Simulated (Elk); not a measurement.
**HoPd: Fourier components of the all-electron density**

```
Ho Pd
1.0
     3.47123    0.00000    0.00000
     0.00000    3.47123    0.00000
     0.00000    0.00000    3.47123
Ho Pd
1 1
Direct
  0.00000 0.00000 0.00000
  0.50000 0.50000 0.50000
```

Atom numbers follow the list: Ho1, Pd2.

The cell is the one relaxed in the Materials Project (mp-832), not relaxed further here; entries there can be hypothetical.

Where the f shell is localised, expect the real compound to differ from this run without U.

Runs of this kind can end on a higher state of the open shell or of the magnetic order, so this needn't be the ground state of the method.

No spin–orbit coupling, which matters for the heavy atoms here.

Computed with Elk 11.2.3 with local patches, DFT, PBE, all-electron APW+lo, Dirac cores, scalar-relativistic bands.

The runs use a Γ-centred 10×10×10 k mesh, Fermi–Dirac smearing of 0.0816 eV, R·Kmax = 8 on the mean sphere radius, lmax = 10, spin-polarised from start moments Ho1 up, ending with a cell moment of 3.54 μB; no run of a second program bears this one out, and levels, gaps and moments can depend on Elk's basis and start.

|F| is in electrons for the cell listed above (2 atoms), for atoms at rest (no thermal factor, no anomalous dispersion); h k l refer to that cell's reciprocal vectors, one member of each set of equal d and |F|.

```
  h k l  count   d (Å)  sin θ/λ (1/Å)  F modulus (e)
  1 0 0      6  3.4712          0.144          19.27
 1 -1 0     12  2.4545          0.204          92.26
  1 1 1      8  2.0041          0.249          18.45
  0 0 2      6  1.7356          0.288          81.82
  1 2 0     24  1.5524          0.322          17.26
 1 -2 1     24  1.4171          0.353          74.71
 0 2 -2     12  1.2273          0.407          69.35
  0 3 0      6  1.1571          0.432          15.33
 1 -2 2     24  1.1571          0.432          15.30
  3 1 0     24  1.0977          0.455              ?
 1 -3 1     24  1.0466          0.478          14.53
2 -2 -2      8  1.0021          0.499          61.64
 3 -2 0     24  0.9627          0.519          13.82
3 -1 -2     48  0.9277          0.539          58.80
  0 4 0      6  0.8678          0.576          56.31
2 -2 -3     24  0.8419          0.594          12.44
 4 -1 0     24  0.8419          0.594          12.52
  1 1 4     24  0.8182          0.611          54.19
  3 0 3     12  0.8182          0.611          54.25
 1 3 -3     24  0.7964          0.628          11.93
  0 2 4     24  0.7762          0.644          52.33
 1 4 -2     48  0.7575          0.660              ?
  3 2 3     24  0.7401          0.676          50.55
  4 2 2     24  0.7086          0.706              ?
  3 0 4     24  0.6942          0.720          10.48
  5 0 0      6  0.6942          0.720          10.42
  1 3 4     48  0.6808          0.734          47.68
 5 0 -1     24  0.6808          0.734          47.64
 3 -3 3      8  0.6680          0.748           9.88
 5 1 -1     24  0.6680          0.748          10.01
```

**Question.** Fill in the row 3 1 0.

**Answer.** |F| = 65.09 e.

**Question.** Fill in the row 4 2 2.

**Answer.** |F| = 49.04 e.

**Question.** Fill in the row 1 4 -2.

**Answer.** |F| = 11.39 e.

**Question.** What is F(000)?

**Answer.** The number of electrons in the cell, 113.

The Elk run behind this (2 atoms in its input) took 7 min of wall time on one thread of Arm Neoverse N1. The command was `OMP_NUM_THREADS=1 elk`. The host was shared with other jobs, which can slow a run.
